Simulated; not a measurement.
# TiBrO: magnetic states, part 2 of 2

The task, for TiBrO: find which magnetic order is lowest.

DFT PBE, scalar-relativistic, plane waves, PAW for the base; runs at other levels say so in their headings and inputs. The steps go on from the part before. Steps at another level of theory say so in their titles or inputs.

### 4 Start: ferromagnetic, with U = 1 eV

File input.yaml:

```yaml
crystal:
  lattice:
    - [3.487, 0.0, 0.0]
    - [0.0, 3.787, 0.0]
    - [0.0, 0.0, 8.529]
  atoms:
    - { symbol: Ti, position: [0.0, 0.5, 0.1108], spin: 1.0 }
    - { symbol: Ti, position: [0.5, 0.0, 0.8892], spin: 1.0 }
    - { symbol: Br, position: [0.5, 0.5, 0.328] }
    - { symbol: Br, position: [0.0, 0.0, 0.672] }
    - { symbol: O, position: [0.5, 0.5, 0.945] }
    - { symbol: O, position: [0.0, 0.0, 0.055] }
basis:
  ecutwfc: 420
kpoints:
  mp_grid: { grid: [10, 10, 4] }
hamiltonian:
  xc: pbe
  hubbard: { sites: [{ species: Ti, l: d, u_eff: 1.0 }] }
scf:
  occupations: { method: gaussian, width: 0.05 }
output:
  forces: true
  stress: true
  eigenvalues: true
  populations: true
magnetization:
  spin_polarized: true
```

Command:

```sh
dft run input.yaml --threads 1 --pin off --max-ram 2560MiB --backend cpu --events-out ev --progress --plain --runs-dir out
```

Log:

```text
Warning: RAYON_NUM_THREADS=1 ignored (pool sized by the plan → 1); use --threads N
Ti: projections on atomic orbitals take those of the free atom [Ne] 3s2 3p6 3d2 4s2, of charge +0.00 (hamiltonian.pseudopotentials.projection_atoms); the dataset's partial waves leave at most 4.1e-7 of an orbital's norm unspanned inside its sphere
Br: projections on atomic orbitals take those of the free atom [Ar 3d10] 4s2 4p5, of charge +0.00 (hamiltonian.pseudopotentials.projection_atoms); the dataset's partial waves leave at most 2.8e-6 of an orbital's norm unspanned inside its sphere
O: projections on atomic orbitals take those of the free atom [He] 2s2 2p4, of charge +0.00 (hamiltonian.pseudopotentials.projection_atoms); the dataset's partial waves leave at most 1.9e-8 of an orbital's norm unspanned inside its sphere
Engine: dft, x86_64-unknown-linux-gnu
Pseudopotentials: kind: paw
Pseudopotential: Ti, paw, valence charge 12, recommended cutoff 420 eV (normal), Ti.paw
Pseudopotential: Br, paw, valence charge 7, recommended cutoff 420 eV (normal), Br.paw
Pseudopotential: O, paw, valence charge 6, recommended cutoff 420 eV (normal), O.paw
Functional definition: PBE
  parameter kappa = 0.804
  parameter beta = 0.06672455060314922
  exchange = pbe_x(kappa = kappa, mu = beta*pi^2/3)
  correlation = pbe_c(beta = beta)
Crystal: 6 atoms, lattice volume = 112.628 Å³
Basis set: ecut = 420 eV, 2215 PW (Γ), exchange–correlation on 48×54×120 points (8 copies of the dense FFT grid, shifted against one another)
Bands: 32, of which v1, the nominal top of the filled ones, is band 25 counted from 1 (24 counted from 0)
Symmetry: 8 space group operations
Space group: Pmmn (ITA 59), of the structure as read, at distance tolerance 4.8e-5 Å
Magnetic group: BNS 59.405 (UNI 503), of the structure as read, at distance tolerance 4.8e-5 Å
k-points: 108 of 400
Non-local potential: Ti, projectors of the file, l = 0: 3, l = 1: 2, l = 2: 3, l = 3: 1
Non-local potential: Br, projectors of the file, l = 0: 2, l = 1: 2, l = 2: 2
Non-local potential: O, projectors of the file, l = 0: 2, l = 1: 2, l = 2: 1
PAW form: soft (Blöchl's): semilocal exchange-correlation on the pseudo side does not see the compensation charge
PAW one-centre angular grid: Ti, 590 points (default); XC on 64 Gauss nodes
PAW one-centre angular grid: Br, 110 points (default); XC on 64 Gauss nodes
PAW one-centre angular grid: O, 110 points (default); XC on 64 Gauss nodes
Initial density: superposition of atomic densities (chi_scale 0.1, normalization cell, long waves kept (reshape's long-wave potential 0.10 eV rms))
Starting moments: Σ|m| = 2 μB on 2 of 6 sites
Initial wavefunctions: pseudopotential atomic-orbital guess
Functional: x = pbe(κ = 0.804, μ = 0.2195149727645171), c = pbe(β = 0.06672455060314922)
SCF iter   1: F=—  HF=-11706.920962 eV  |F-HF|=—  |Δ(HF+E_count)|=         —  Δρ=2.86e-2 (↑2.86e-2 ↓2.64e-2)  dr2=6.43e0  dr2_m=1.18e-1  M=2.000 μB ∫|m|=2.324 μB  β_m=1.00  ethr=3.10e-3  ⟨swp⟩=6.5  Hψ=31037  notcnv=0
preconditioner: auto → Kerker (q_TF=auto, 2.383 Å⁻¹)  [metal: Δε(μ)=0.007 eV  Ē_g=8.249 eV  σ=0.050 eV  W_gap=0.08  n_scr=26 (ndim 8)  ℏωp=20.4 eV  f_vac=0.030  D(μ)=5.10/eV (n_scr^D=54)]
spin=Collinear: Kerker preconditioning applied to the charge; magnetization (m = ρ↑ − ρ↓) channel mixes plain (no charge-response kernel on spin).
SCF iter   2: F=—  HF=-11706.665268 eV  |F-HF|=—  |Δ(HF+E_count)|=   2.56e-1  Δρ=1.86e-2 (↑1.86e-2 ↓1.39e-2)  dr2=2.30e0  dr2_m=2.99e-2  M=2.000 μB ∫|m|=2.288 μB  β_m=0.30  ethr=3.10e-3  ⟨swp⟩=2.0  Hψ=10069  notcnv=0  defer=313
SCF iter   3: F=—  HF=-11706.580999 eV  |F-HF|=—  |Δ(HF+E_count)|=   8.43e-2  Δρ=1.20e-2 (↑1.20e-2 ↓7.42e-3)  dr2=7.17e-1  dr2_m=2.59e-2  M=2.000 μB ∫|m|=2.209 μB  β_m=0.30  ethr=3.10e-3  ⟨swp⟩=2.0  Hψ=8744  notcnv=0  defer=313
SCF iter   4: F=—  HF=-11706.568620 eV  |F-HF|=—  |Δ(HF+E_count)|=   1.24e-2  Δρ=6.52e-3 (↑6.52e-3 ↓5.25e-3)  dr2=1.23e-1  dr2_m=1.81e-2  M=2.000 μB ∫|m|=2.173 μB  β_m=0.30  ethr=1.43e-3  ⟨swp⟩=2.7  Hψ=12615  notcnv=0  defer=345
SCF iter   5: F=—  HF=-11706.603362 eV  |F-HF|=—  |Δ(HF+E_count)|=   3.47e-2  Δρ=5.41e-3 (↑5.41e-3 ↓4.44e-3)  dr2=4.48e-2  dr2_m=1.99e-2  M=2.000 μB ∫|m|=2.182 μB  β_m=1.00  ethr=2.46e-4  ⟨swp⟩=2.2  Hψ=10922  notcnv=0  defer=345
SCF iter   6: F=—  HF=-11706.657609 eV  |F-HF|=—  |Δ(HF+E_count)|=   5.42e-2  Δρ=3.70e-3 (↑3.70e-3 ↓2.04e-3)  dr2=2.84e-2  dr2_m=2.85e-3  M=2.000 μB ∫|m|=2.175 μB  β_m=0.30  ethr=8.97e-5  ⟨swp⟩=2.6  Hψ=12999  notcnv=0  defer=349
SCF iter   7: F=—  HF=-11706.697914 eV  |F-HF|=—  |Δ(HF+E_count)|=   4.03e-2  Δρ=3.41e-3 (↑2.42e-3 ↓3.41e-3)  dr2=1.79e-2  dr2_m=1.43e-3  M=2.000 μB ∫|m|=2.157 μB  β_m=0.30  ethr=5.67e-5  ⟨swp⟩=2.3  Hψ=13872  notcnv=0  defer=372
Mixer restart at iter 7: flushing history
spin-set hold released at iteration 7 (site moments contracting): the magnetisation degrees of freedom join the quasi-Newton model from the next iteration; the mixer history was flushed
SCF iter   8: F=—  HF=-11706.711599 eV  |F-HF|=—  |Δ(HF+E_count)|=   1.37e-2  Δρ=2.40e-3 (↑1.26e-3 ↓2.40e-3)  dr2=4.43e-3  dr2_m=2.20e-3  M=2.000 μB ∫|m|=2.158 μB  β_m=0.65  ethr=3.57e-5  ⟨swp⟩=2.4  Hψ=9454  notcnv=0  defer=373
SCF iter   9: F=—  HF=-11706.757230 eV  |F-HF|=—  |Δ(HF+E_count)|=   4.56e-2  Δρ=3.94e-3 (↑3.94e-3 ↓5.00e-4)  dr2=5.40e-3  dr2_m=4.72e-3  M=2.000 μB ∫|m|=2.149 μB  β_m=0.82  ethr=8.86e-6  ⟨swp⟩=2.3  Hψ=13364  notcnv=0  defer=388
SCF iter  10: F=—  HF=-11706.771643 eV  |F-HF|=—  |Δ(HF+E_count)|=   1.44e-2  Δρ=2.05e-3 (↑2.05e-3 ↓7.32e-4)  dr2=2.97e-3  dr2_m=1.21e-3  M=2.000 μB ∫|m|=2.139 μB  β_m=0.91  ethr=8.86e-6  ⟨swp⟩=2.1  Hψ=13873  notcnv=0  defer=415
SCF iter  11: F=—  HF=-11706.774380 eV  |F-HF|=—  |Δ(HF+E_count)|=   2.74e-3  Δρ=1.68e-3 (↑1.68e-3 ↓7.54e-4)  dr2=3.32e-3  dr2_m=5.30e-4  M=2.000 μB ∫|m|=2.121 μB  β_m=0.75  ethr=5.94e-6  ⟨swp⟩=2.6  Hψ=13363  notcnv=0  defer=440
SCF iter  12: F=—  HF=-11706.774877 eV  |F-HF|=—  |Δ(HF+E_count)|=   4.97e-4  Δρ=4.38e-4 (↑4.38e-4 ↓1.40e-4)  dr2=2.40e-4  dr2_m=4.37e-5  M=2.000 μB ∫|m|=2.124 μB  β_m=0.87  ethr=5.94e-6  ⟨swp⟩=2.2  Hψ=11100  notcnv=0  defer=441
SCF iter  13: F=—  HF=-11706.774915 eV  |F-HF|=—  |Δ(HF+E_count)|=   3.79e-5  Δρ=1.42e-4 (↑1.42e-4 ↓3.81e-5)  dr2=3.98e-5  dr2_m=4.10e-6  M=2.000 μB ∫|m|=2.125 μB  β_m=0.94  ethr=4.81e-7  ⟨swp⟩=2.1  Hψ=10614  notcnv=0  defer=441
SCF iter  14: F=—  HF=-11706.774923 eV  |F-HF|=—  |Δ(HF+E_count)|=   8.14e-6  Δρ=3.04e-5 (↑3.04e-5 ↓1.55e-5)  dr2=1.01e-5  dr2_m=1.60e-7  M=2.000 μB ∫|m|=2.124 μB  β_m=0.97  ethr=7.96e-8  ⟨swp⟩=2.5  Hψ=10801  notcnv=0  defer=443
SCF iter  15: F=—  HF=-11706.774922 eV  |F-HF|=—  |Δ(HF+E_count)|=   1.35e-6  Δρ=1.78e-5 (↑1.78e-5 ↓5.41e-6)  dr2=1.27e-6  dr2_m=8.00e-8  M=2.000 μB ∫|m|=2.124 μB  β_m=0.98  ethr=2.03e-8  ⟨swp⟩=2.1  Hψ=8114  notcnv=0  defer=443
SCF iter  16: F=-11706.774922 eV  HF=-11706.774922 eV  |F-HF|=4.31e-9  |Δ(HF+E_count)|=   3.30e-8  Δρ=4.35e-6 (↑4.35e-6 ↓2.29e-6)  dr2=7.66e-8  dr2_m=3.73e-9  M=2.000 μB ∫|m|=2.124 μB  ethr=2.00e-10  ⟨swp⟩=9.9  Hψ=33045  notcnv=0
SCF 1 converged in 16 iterations: F = -11706.774922 eV  dr2 = 7.66e-8
SCF converged after 16 iterations
Magnetization: 2.0000 μB (26.0000 up, 24.0000 down)
Absolute magnetization: 2.1119 μB (∫|ρ↑−ρ↓|, with the PAW one-centre terms)
Spin contamination: 0.0068 ħ² per cell (⟨S²⟩ above its minimum at these occupations)
Per-site moments (μB) at R_I (Å): [(0.6741621295320945, 0.8053623191988615), (0.6741621295320944, 0.8053623191988614), (-0.0018992044402592271, 1.0493682232365733), (-0.0018992044402592096, 1.0493682232365729), (-0.012087612534793353, 0.8053623191988614), (-0.01208761253479347, 0.8053623191988615)]
Free energy (F): -11706.774922 eV
Harris-Foulkes:  -11706.774922 eV  (|F-HF|=4.31e-9)
Internal energy: -11706.774869 eV  (E = F + TS)
E sigma→0 (E₀):  -11706.774895 eV
Entropy (-TS):   -0.000052 eV (-0.009 meV/atom)
Fermi energy:    7.649789 eV
--- Per-component energies (eV) ---
  E_band       = -514.126491
  E_kinetic    = 1163.097978
  E_local      = -5788.812998  (includes V_loc(G=0)·N_el)
  E_nonlocal   = 253.176211
  E_hartree    = 2467.130687
  E_xc         = -872.577481
  E_vxc        = -640.644539  (∫ρ·V_xc dr)
  E_hubbard    = 1.233093  (on-site DFT+U / exact-exchange correction)
  E_vhub       = -0.003438  (the Hubbard potential's part of the band-sum identity)
  E_paw        = -6904.568528  (= ΣΔE_a)
  E_vpaw       = -435.217423  (= ΣTr[D̂ρ^β])
  E_aug_tail   = 0.005257  (compensation charges beyond the density's cutoff)
  E_ewald      = -2025.459087
  E_smearing   = -0.000052  (= −TS)
  E_closure    = -0.000000  (closes the sum)
  Σ components = -11706.774922   (vs F -11706.774922, Δ=0.00e0)
--- Forces (eV/Å), atoms counted from 1 ---
  atom   1  Ti     0.00000000     0.00000000    -0.09656291
  atom   2  Ti     0.00000000     0.00000000     0.09656291
  atom   3  Br     0.00000000     0.00000000     0.12931041
  atom   4  Br     0.00000000     0.00000000    -0.12931041
  atom   5  O      0.00000000     0.00000000     0.32149171
  atom   6  O      0.00000000     0.00000000    -0.32149171
  max |Σ_I F_I| component: 0.00e0 eV/Å
--- Stress (GPa, compression-positive) ---
        4.107412       0.000000       0.000000
        0.000000       3.095321       0.000000
        0.000000       0.000000       2.063035
  P = ⅓ Tr σ = 3.0886 GPa (30.886 kbar)
--- Band table (eV; the first three rows and the last of 216) ---
  k-point 0 ↑: bands = ["-50.7563", "-50.7254", "-27.2672", "-27.1697", "-26.9725", "-26.9447", "-26.8691", "-26.8492", "-12.4733", "-11.6937", "-8.2657", "-8.0862", "1.2377", "1.2654", "1.6482", "1.8230", "3.0027", "3.4978", "3.6064", "4.5612", "4.6071", "4.7307", "5.0050", "5.0766", "6.7121", "6.8750", "7.7211", "8.6661", "9.3626", "9.5202", "9.9823", "10.0132"]
  k-point 1 ↑: bands = ["-50.7563", "-50.7254", "-27.2672", "-27.1697", "-26.9725", "-26.9448", "-26.8691", "-26.8492", "-12.4732", "-11.6937", "-8.2855", "-8.0652", "1.1544", "1.2377", "1.7304", "1.8232", "3.2099", "3.4871", "3.6059", "4.3155", "4.6731", "4.7213", "5.0167", "5.0172", "6.7171", "6.8824", "7.7212", "8.6660", "9.3197", "9.5593", "9.8706", "10.1922"]
  k-point 2 ↑: bands = ["-50.7563", "-50.7254", "-27.2672", "-27.1697", "-26.9725", "-26.9447", "-26.8691", "-26.8492", "-12.4730", "-11.6937", "-8.3021", "-8.0475", "1.0739", "1.2376", "1.7807", "1.8235", "3.4770", "3.6057", "3.6193", "3.8725", "4.7127", "4.7816", "4.9140", "5.0286", "6.7234", "6.8871", "7.7212", "8.6660", "9.2876", "9.5876", "9.8501", "10.1825"]
  k-point 107 ↓: bands = ["-49.8862", "-49.8862", "-27.0055", "-27.0055", "-25.9063", "-25.9063", "-25.7246", "-25.7246", "-11.4486", "-11.4486", "-7.6304", "-7.6304", "0.3863", "0.3863", "2.1889", "2.1889", "2.5666", "2.5666", "2.6673", "2.6673", "3.7981", "3.7981", "4.1617", "4.1617", "8.9873", "8.9873", "9.6317", "9.6317", "10.4736", "10.4736", "10.6200", "10.6200"]
Occupation matrices written to <dir>
--- Löwdin populations: 6 sites ---
  site symbol       q [e]    m [muB]
     0     Ti     10.9227     1.0115
     1     Ti     10.9227     1.0115
     2     Br      7.2311    -0.0047
     3     Br      7.2311    -0.0047
     4      O      6.7498    -0.0167
     5      O      6.7498    -0.0167
  spilling = 0.003857 (of n_electrons = 50.000000)
```

Run time: 74 s. Hardware: 1 thread of Intel Xeon at 2.80GHz (Skylake/Cascade Lake), shared host; peak memory 1.1 GiB.

This run gives -1951.1291 eV/atom at zero smearing, pressure 3.09 GPa, largest force 0.321 eV/Å and a gap of 0.17 eV on the mesh. Site moments in spheres: Ti +0.67 (×2) μB; cell moment 2.00 μB.

### 5 Start: antiferromagnetic in the cell, signs +-, with U = 1 eV

input.yaml, as its differences from that of step 4:

```diff
@@ -7,3 +7,3 @@
     - { symbol: Ti, position: [0.0, 0.5, 0.1108], spin: 1.0 }
-    - { symbol: Ti, position: [0.5, 0.0, 0.8892], spin: 1.0 }
+    - { symbol: Ti, position: [0.5, 0.0, 0.8892], spin: -1.0 }
     - { symbol: Br, position: [0.5, 0.5, 0.328] }
```

Command:

```sh
dft run input.yaml --threads 1 --pin off --max-ram 2560MiB --backend cpu --events-out ev --progress --plain --runs-dir out
```

Log, cut to the lines that bear on the results:

```text
Warning: RAYON_NUM_THREADS=1 ignored (pool sized by the plan → 1); use --threads N
Ti: projections on atomic orbitals take those of the free atom [Ne] 3s2 3p6 3d2 4s2, of charge +0.00 (hamiltonian.pseudopotentials.projection_atoms); the dataset's partial waves leave at most 4.1e-7 of an orbital's norm unspanned inside its sphere
Br: projections on atomic orbitals take those of the free atom [Ar 3d10] 4s2 4p5, of charge +0.00 (hamiltonian.pseudopotentials.projection_atoms); the dataset's partial waves leave at most 2.8e-6 of an orbital's norm unspanned inside its sphere
O: projections on atomic orbitals take those of the free atom [He] 2s2 2p4, of charge +0.00 (hamiltonian.pseudopotentials.projection_atoms); the dataset's partial waves leave at most 1.9e-8 of an orbital's norm unspanned inside its sphere
[...]
[... 1 set-up line as earlier in the session ...]
[...]
Fermi energy:    7.728562 eV
[...]
--- Forces (eV/Å), atoms counted from 1 ---
  atom   1  Ti     0.00000000     0.00000000    -0.12175353
  atom   2  Ti     0.00000000     0.00000000     0.12176436
  atom   3  Br     0.00000000     0.00000000     0.13252310
  atom   4  Br     0.00000000     0.00000000    -0.13249235
  atom   5  O      0.00000000     0.00000000     0.25553267
  atom   6  O      0.00000000     0.00000000    -0.25548423
[...]
--- Stress (GPa, compression-positive) ---
        4.120672       0.000000       0.000000
        0.000000       3.018471       0.000000
        0.000000       0.000000       2.116046
  P = ⅓ Tr σ = 3.0851 GPa (30.851 kbar)
--- Band table (eV; the first three rows and the last of 216) ---
[...]
Occupation matrices written to <dir>
--- Löwdin populations: 6 sites ---
  site symbol       q [e]    m [muB]
     0     Ti     10.9213     0.9862
     1     Ti     10.9212    -0.9862
     2     Br      7.2314    -0.0030
     3     Br      7.2314     0.0030
     4      O      6.7507     0.0386
     5      O      6.7507    -0.0386
  spilling = 0.003867 (of n_electrons = 50.000000)
```

Run time: 2.4 min. Hardware: 1 thread of Intel Xeon at 2.80GHz (Skylake/Cascade Lake), shared host; peak memory 0.98 GiB.

Result: -1951.1287 eV/atom at zero smearing, pressure 3.09 GPa, largest force 0.256 eV/Å and a gap of 0.36 eV on the mesh. Site moments in spheres: Ti +0.66, Ti -0.66 μB; cell moment 0.00 μB.

### 6 The magnetic starts in order of energy with U = 1 eV

All runs keep the base geometry. Signs run over the atoms with starting moments. Energies are extrapolated to zero smearing. Site moments are spin moments in atom-centred spheres that scale with the neighbour distance.

```csv
start,ends,energy above the lowest (meV/atom),site moments (μB),gap on the mesh (eV),pressure (GPa),CPU time
ferromagnetic,ferromagnetic,0.00,Ti +0.67 (×2),0.17,3.1,74 s
"antiferromagnetic in the cell, signs +-",antiferromagnetic,0.47,"Ti +0.66, Ti -0.66",0.36,3.1,2.4 min
```

### 7 Results

This closing draws on all 2 parts.

```
                           quantity                                                 value
no spin polarisation after relaxing              volume 20.87 Å³/atom, no gap on the mesh
         lowest state with U = 1 eV  ferromagnetic; moments Ti +0.67 (×2) μB; gap 0.17 eV
```

What this shows: Lowest with U = 1 eV: the ferromagnetic state (site moments Ti +0.67 (×2) μB); the best antiferromagnetic state lies 0.47 meV/atom higher, too close to call on this mesh. The listed cell is far from this method's equilibrium (1.3 GPa, forces up to 0.51 eV/Å), so its values are not those of the relaxed crystal. The states are those that the runs reached from these starts; a lower one can exist. Other magnetic orders or occupations could lie lower; they were not searched in full. Some metallic runs here have no spin polarisation while others do; where cell and settings agree, the difference is what magnetism gains. Layers here are held mostly by dispersion, which this level lacks, so their spacing and the stiffness across them are unreliable there.
